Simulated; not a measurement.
A first try at a short molecular-dynamics run of La2O3, space group P-62m, using the program through its Python package.

At the Python prompt:
```pycon
>>> import dft as az
>>> from ase import Atoms
>>> from ase.neighborlist import neighbor_list
>>> import numpy as np
>>> XC = "pbesol"
>>> MESH = (3, 3, 1)
>>> OCCUPATIONS = "fermi_dirac"
>>> SIGMA = 0.15
>>> CUTOFF = 420
>>> N_STEPS = 20
>>> TEMPERATURE_K = 1200
>>> lattice = az.Lattice.of(
...     (6.26678028, 0.0, 0.0),
...     (-3.13339014, 5.42719092, 0.0),
...     (0.0, 0.0, 3.299766),
... )
>>> sites = [
...     ("La", (1 / 3, 2 / 3, 0.5)),
...     ("La", (2 / 3, 1 / 3, 0.5)),
...     ("O", (0.491986, 0.491986, 0.0)),
...     ("O", (0.0, 0.508014, 0.0)),
...     ("O", (0.508014, 0.0, 0.0)),
... ]
>>> la2o3 = az.Crystal(lattice=lattice)
>>> for symbol, position in sites:
...     la2o3 = la2o3.atom(symbol, position)
...
>>> la2o3.resolved().sites[-1]
Site(symbol='O', position=(0.508014, 0.0, 0.0), moment=None, axis=None, held=None, saved=None)
>>> # a coarse mesh keeps each step cheap
>>> calc = la2o3.supercell(1, 1, 2).calculation()
>>> calc = calc.functional(XC)
>>> calc = calc.kpoints(mesh=MESH)
>>> calc = calc.occupations(OCCUPATIONS, width=SIGMA)
>>> calc = calc.basis(CUTOFF)
>>> calc = calc.md("nvt_langevin", timestep=0.002, steps=N_STEPS, temperature=TEMPERATURE_K, friction=0.01, initial_velocities="maxwell_boltzmann", seed=0)
>>> steps = []
>>> def collect(event):
...     if event["event"] == "md_step":
...         steps.append(event["data"])
...
>>> outcome = calc.session().plan().execute(on_event=collect)
DeckWarning: md: disabling space-group detection — thermal motion breaks the input geometry's symmetry, so no spatial operation reduces the k-mesh or symmetrises the density; time reversal is kept, [...]
>>> report = outcome.report
>>> outcome.unlabelled_reasons
>>> {key: value for key, value in report.items() if isinstance(value, (int, float)) and "ev" in key}
{'n_hpsi_unsolved_levels': 112, 'gap_by_band_count_ev': 1.4632930534439312, 'fermi_energy_ev': 6.7892691474921785, 'harris_foulkes_ev': -28027.09811751692, 'scf_correction_max_component_ev_ang': 0.0004237863804676492, 'free_energy_ev': -28027.098117515612, 'internal_energy_ev': -28027.093981001806, 'lagrangian_ev': -28027.098117515612, 'energy_sigma0_ev': -28027.096049258707, 'lagrangian_sigma0_ev': -28027.096049258707, 'lagrangian_above_aufbau_ev': -0.0006294680391932409, 'entropy_ts_ev': 0.004136513806975456}
>>> for s in steps[::1]:
...     print("%3d %7.1f fs  total %.4f eV  T %6.1f K" % (s["step"], s["time_fs"], s["lagrangian_ev"] + s["e_kin_ev"], s["temperature_k"]))
...
  0     0.0 fs  total -28025.7021 eV  T 1080.0 K
  1     0.0 fs  total -28025.7071 eV  T 1076.1 K
  2     0.0 fs  total -28025.7122 eV  T 1072.2 K
  3     0.0 fs  total -28025.7113 eV  T 1072.9 K
  4     0.0 fs  total -28025.7159 eV  T 1069.3 K
  5     0.0 fs  total -28025.7168 eV  T 1068.6 K
  6     0.0 fs  total -28025.7195 eV  T 1066.5 K
  7     0.0 fs  total -28025.7228 eV  T 1064.0 K
  8     0.0 fs  total -28025.7220 eV  T 1064.6 K
  9     0.0 fs  total -28025.7224 eV  T 1064.3 K
 10     0.0 fs  total -28025.7180 eV  T 1067.7 K
 11     0.0 fs  total -28025.7155 eV  T 1069.6 K
 12     0.0 fs  total -28025.7184 eV  T 1067.4 K
 13     0.0 fs  total -28025.7167 eV  T 1068.7 K
 14     0.0 fs  total -28025.7171 eV  T 1068.4 K
 15     0.0 fs  total -28025.7196 eV  T 1066.5 K
 16     0.0 fs  total -28025.7225 eV  T 1064.2 K
 17     0.0 fs  total -28025.7190 eV  T 1067.0 K
 18     0.0 fs  total -28025.7217 eV  T 1064.8 K
 19     0.0 fs  total -28025.7204 eV  T 1065.9 K
 20     0.0 fs  total -28025.7155 eV  T 1069.6 K
>>> temperature = np.array([s["temperature_k"] for s in steps])
>>> print(f"mean temperature of the second half {temperature[len(steps) // 2 :].mean():.1f} K")
mean temperature of the second half 1067.2 K
>>> with open("trajectory.xyz", "w") as handle:
...     for s in steps[::5]:
...         handle.write(f"{len(s['positions_ang'])}\nt = {s['time_fs']} fs\n")
...         for site, xyz in zip(outcome.lattice.sites, s["positions_ang"]):
...             handle.write("{} {:.4f} {:.4f} {:.4f}\n".format(site.symbol, *xyz))
...
14
24
24
23
24
23
24
24
23
24
23
15
25
24
24
25
24
24
24
23
24
23
15
25
24
24
25
24
24
24
23
24
23
15
25
24
24
25
24
24
24
23
24
23
15
25
24
24
25
24
24
24
23
24
23
>>> print("last positions (A) and velocities (A/fs)")
last positions (A) and velocities (A/fs)
>>> for site, xyz, vel in zip(outcome.lattice.sites, steps[-1]["positions_ang"], steps[-1]["velocities_ang_fs"]):
...     print(f"{site.symbol:2s}", " ".join(f"{v:8.4f}" for v in xyz), " ", " ".join(f"{v:9.5f}" for v in vel))
...
La  -0.0001   3.6182   1.6500    -0.00195   0.00172   0.00333
La   3.1333   1.8090   1.6499    -0.00309  -0.00270  -0.00053
O    1.5417   2.6703  -0.0001     0.00277   0.00616  -0.00186
O   -1.5921   2.7568  -0.0001    -0.00756  -0.00712  -0.00211
O    3.1833   0.0002  -0.0005    -0.00691   0.00520  -0.01124
La   0.0001   3.6181   4.9496     0.00236   0.00007  -0.00220
La   3.1335   1.8090   4.9497     0.00320  -0.00229   0.00076
O    1.5421   2.6704   3.3003     0.01293   0.00629   0.01313
O   -1.5918   2.7577   3.2997    -0.00015   0.01611  -0.00290
O    3.1834   0.0001   3.2994    -0.00583   0.00349  -0.00886
>>> symbols = [site.symbol for site in outcome.lattice.sites]
>>> pairs = np.concatenate([neighbor_list("d", Atoms(symbols, positions=s["positions_ang"], cell=outcome.lattice.cell_ang, pbc=True), 4.5) for s in steps[len(steps) // 2 :]])
>>> counts, edges = np.histogram(pairs, bins=np.arange(0.5, 4.51, 0.25))
>>> for low, count in zip(edges, counts / (len(symbols) * len(steps[len(steps) // 2 :]))):
...     print(f"{low:4.2f}-{low + 0.25:4.2f} A  {count:6.2f} neighbours an atom")
...
0.50-0.75 A    0.00 neighbours an atom
0.75-1.00 A    0.00 neighbours an atom
1.00-1.25 A    0.00 neighbours an atom
1.25-1.50 A    0.00 neighbours an atom
1.50-1.75 A    0.00 neighbours an atom
1.75-2.00 A    0.00 neighbours an atom
2.00-2.25 A    0.00 neighbours an atom
2.25-2.50 A    4.80 neighbours an atom
2.50-2.75 A    0.00 neighbours an atom
2.75-3.00 A    0.00 neighbours an atom
3.00-3.25 A    2.40 neighbours an atom
3.25-3.50 A    2.00 neighbours an atom
3.50-3.75 A    1.20 neighbours an atom
3.75-4.00 A    0.00 neighbours an atom
4.00-4.25 A    0.00 neighbours an atom
4.25-4.50 A    0.00 neighbours an atom
```

The session ran to its end, but the result can't be trusted. Why?

The fault: picoseconds as femtoseconds. Mended:

```diff
--- before
+++ after
@@
 calc = calc.basis(CUTOFF)
-calc = calc.md("nvt_langevin", timestep=0.002, steps=N_STEPS, temperature=TEMPERATURE_K, friction=0.01, initial_velocities="maxwell_boltzmann", seed=0)
+calc = calc.md("nvt_langevin", timestep=2.0, steps=N_STEPS, temperature=TEMPERATURE_K, friction=0.01, initial_velocities="maxwell_boltzmann", seed=0)
 steps = []
```

Typed at the interpreter:
```pycon
[earlier lines as before]
>>> calc = calc.md("nvt_langevin", timestep=2.0, steps=N_STEPS, temperature=TEMPERATURE_K, friction=0.01, initial_velocities="maxwell_boltzmann", seed=0)
>>> steps = []
>>> def collect(event):
...     if event["event"] == "md_step":
...         steps.append(event["data"])
...
>>> outcome = calc.session().plan().execute(on_event=collect)
DeckWarning: md: disabling space-group detection — thermal motion breaks the input geometry's symmetry, so no spatial operation reduces the k-mesh or symmetrises the density; time reversal is kept, so that k and −k are solved as one point where they differ and the mesh holds both, and exact exchange and, on two spinor [...]
>>> report = outcome.report
>>> outcome.unlabelled_reasons
>>> {key: value for key, value in report.items() if isinstance(value, (int, float)) and "ev" in key}
{'n_hpsi_unsolved_levels': 110, 'gap_by_band_count_ev': 1.7970502852224417, 'fermi_energy_ev': 6.908815280696743, 'harris_foulkes_ev': -28026.442771658956, 'scf_correction_max_component_ev_ang': 6.343463062661557e-05, 'free_energy_ev': -28026.442771662183, 'internal_energy_ev': -28026.440909032797, 'lagrangian_ev': -28026.442771662183, 'energy_sigma0_ev': -28026.441840347492, 'lagrangian_sigma0_ev': -28026.441840347492, 'lagrangian_above_aufbau_ev': -0.00023594252954674093, 'entropy_ts_ev': 0.0018626293849346865}
>>> for s in steps[::1]:
...     print("%3d %7.1f fs  total %.4f eV  T %6.1f K" % (s["step"], s["time_fs"], s["lagrangian_ev"] + s["e_kin_ev"], s["temperature_k"]))
...
  0     0.0 fs  total -28025.7021 eV  T 1080.0 K
  1     2.0 fs  total -28025.8628 eV  T  948.2 K
  2     4.0 fs  total -28025.9678 eV  T  844.8 K
  3     6.0 fs  total -28025.8797 eV  T  879.1 K
  4     8.0 fs  total -28026.0007 eV  T  743.5 K
  5    10.0 fs  total -28025.9625 eV  T  726.1 K
  6    12.0 fs  total -28025.9346 eV  T  698.1 K
  7    14.0 fs  total -28026.0269 eV  T  580.4 K
  8    16.0 fs  total -28025.8852 eV  T  647.4 K
  9    18.0 fs  total -28025.9398 eV  T  563.5 K
 10    20.0 fs  total -28025.8847 eV  T  560.4 K
 11    22.0 fs  total -28025.8567 eV  T  531.5 K
 12    24.0 fs  total -28025.9045 eV  T  448.3 K
 13    26.0 fs  total -28025.8735 eV  T  435.6 K
 14    28.0 fs  total -28025.7903 eV  T  475.9 K
 15    30.0 fs  total -28025.6984 eV  T  535.3 K
 16    32.0 fs  total -28025.5249 eV  T  673.2 K
 17    34.0 fs  total -28025.5048 eV  T  700.7 K
 18    36.0 fs  total -28025.3638 eV  T  820.3 K
 19    38.0 fs  total -28025.3338 eV  T  852.8 K
 20    40.0 fs  total -28025.4838 eV  T  741.9 K
>>> temperature = np.array([s["temperature_k"] for s in steps])
>>> print(f"mean temperature of the second half {temperature[len(steps) // 2 :].mean():.1f} K")
mean temperature of the second half 616.0 K
>>> with open("trajectory.xyz", "w") as handle:
...     for s in steps[::5]:
...         handle.write(f"{len(s['positions_ang'])}\nt = {s['time_fs']} fs\n")
...         for site, xyz in zip(outcome.lattice.sites, s["positions_ang"]):
...             handle.write("{} {:.4f} {:.4f} {:.4f}\n".format(site.symbol, *xyz))
...
14
24
24
23
24
23
24
24
23
24
23
15
25
24
24
25
24
24
24
23
24
23
15
25
24
24
25
24
25
24
23
24
23
15
25
24
24
25
24
25
24
23
24
23
15
25
24
24
25
24
24
24
23
24
23
>>> print("last positions (A) and velocities (A/fs)")
last positions (A) and velocities (A/fs)
>>> for site, xyz, vel in zip(outcome.lattice.sites, steps[-1]["positions_ang"], steps[-1]["velocities_ang_fs"]):
...     print(f"{site.symbol:2s}", " ".join(f"{v:8.4f}" for v in xyz), " ", " ".join(f"{v:9.5f}" for v in vel))
...
La  -0.0158   3.7092   1.6275     0.00138   0.00153  -0.00205
La   3.0424   1.8763   1.6618    -0.00136   0.00450   0.00183
O    1.6377   2.7800  -0.1311     0.00446   0.00739  -0.00076
O   -1.4823   2.4745  -0.1093     0.00414   0.00090  -0.00241
O    2.7714   0.0130  -0.1583    -0.01069  -0.00618   0.00683
La   0.0033   3.6472   4.8088     0.00143   0.00161  -0.00523
La   3.1823   1.7601   5.0015    -0.00104  -0.00060   0.00165
O    1.6443   2.7575   3.3341    -0.00339  -0.00383  -0.00917
O   -1.4589   3.0457   3.1541     0.00136  -0.00680  -0.00508
O    3.0963   0.0981   3.0754    -0.00029   0.00683  -0.00436
>>> symbols = [site.symbol for site in outcome.lattice.sites]
>>> pairs = np.concatenate([neighbor_list("d", Atoms(symbols, positions=s["positions_ang"], cell=outcome.lattice.cell_ang, pbc=True), 4.5) for s in steps[len(steps) // 2 :]])
>>> counts, edges = np.histogram(pairs, bins=np.arange(0.5, 4.51, 0.25))
>>> for low, count in zip(edges, counts / (len(symbols) * len(steps[len(steps) // 2 :]))):
...     print(f"{low:4.2f}-{low + 0.25:4.2f} A  {count:6.2f} neighbours an atom")
...
0.50-0.75 A    0.00 neighbours an atom
0.75-1.00 A    0.00 neighbours an atom
1.00-1.25 A    0.00 neighbours an atom
1.25-1.50 A    0.00 neighbours an atom
1.50-1.75 A    0.00 neighbours an atom
1.75-2.00 A    0.00 neighbours an atom
2.00-2.25 A    0.29 neighbours an atom
2.25-2.50 A    2.44 neighbours an atom
2.50-2.75 A    1.98 neighbours an atom
2.75-3.00 A    0.47 neighbours an atom
3.00-3.25 A    1.93 neighbours an atom
3.25-3.50 A    1.91 neighbours an atom
3.50-3.75 A    1.38 neighbours an atom
3.75-4.00 A    0.00 neighbours an atom
4.00-4.25 A    0.31 neighbours an atom
4.25-4.50 A    1.20 neighbours an atom
```

It writes `trajectory.xyz`:
```text
10
t = 0.0 fs
La 0.0000 3.6181 1.6499
La 3.1334 1.8091 1.6499
O 1.5416 2.6701 0.0000
O -1.5918 2.7571 0.0000
O 3.1836 0.0000 0.0000
La 0.0000 3.6181 4.9496
La 3.1334 1.8091 4.9496
O 1.5416 2.6701 3.2998
O -1.5918 2.7571 3.2998
O 3.1836 0.0000 3.2998
10
t = 10.0 fs
La -0.0177 3.6359 1.6718
La 3.1055 1.7997 1.6455
O 1.5810 2.7216 -0.0439
O -1.6315 2.6696 -0.0128
O 3.1146 0.0508 -0.1161
La 0.0092 3.6247 4.9245
La 3.1668 1.7854 4.9567
O 1.6149 2.7201 3.3737
O -1.5892 2.9265 3.2808
O 3.1463 0.0237 3.2162
10
t = 20.0 fs
La -0.0220 3.6642 1.6675
La 3.0728 1.8118 1.6402
O 1.5788 2.7342 -0.0943
O -1.6056 2.5696 -0.0266
O 3.0297 0.0704 -0.1859
La -0.0039 3.6300 4.8925
La 3.1874 1.7745 4.9697
O 1.6475 2.7653 3.3905
O -1.5376 3.0576 3.2589
O 3.1390 0.0252 3.1406
10
t = 30.0 fs
La -0.0267 3.6862 1.6520
La 3.0548 1.8350 1.6408
O 1.5906 2.7388 -0.1375
O -1.5457 2.5046 -0.0609
O 2.9064 0.0560 -0.2071
La -0.0033 3.6372 4.8561
La 3.1843 1.7658 4.9854
O 1.6644 2.8000 3.4017
O -1.4896 3.1025 3.2023
O 3.1071 0.0232 3.1044
10
t = 40.0 fs
La -0.0158 3.7092 1.6275
La 3.0424 1.8763 1.6618
O 1.6377 2.7800 -0.1311
O -1.4823 2.4745 -0.1093
O 2.7714 0.0130 -0.1583
La 0.0033 3.6472 4.8088
La 3.1823 1.7601 5.0015
O 1.6443 2.7575 3.3341
O -1.4589 3.0457 3.1541
O 3.0963 0.0981 3.0754
```

Caveats:
- Absolute energies stand on the zero of these potentials, so only differences at equal settings mean something. A total without «per atom» is that of the cell as typed.
- Along an axis with an odd division the mesh misses the point at one half; a gap read on a finite mesh is an upper bound on this functional's gap.
- Semilocal gaps usually lie well under measured ones.
- The zero of the levels is a convention of the potentials, so an absolute Fermi energy is no work function.
- In a crystal with a gap the Fermi level's place inside it depends on smearing and mesh.
- Semilocal functionals put the empty 4f levels of La too low, which can move the conduction edge.
- The structure comes from a database of computed cells and needn't be a stable or known phase.
- Levels are Kohn-Sham eigenvalues on this mesh, without spin-orbit coupling.
- Warnings are shown shortened and without file and line.
- A small cell, a coarse mesh and a very short run: it shows the set-up and gives no equilibrium averages.
- Run time: 4 min on 1 thread of Arm Neoverse N1, with other jobs on the host, peak memory 0.61 GiB.
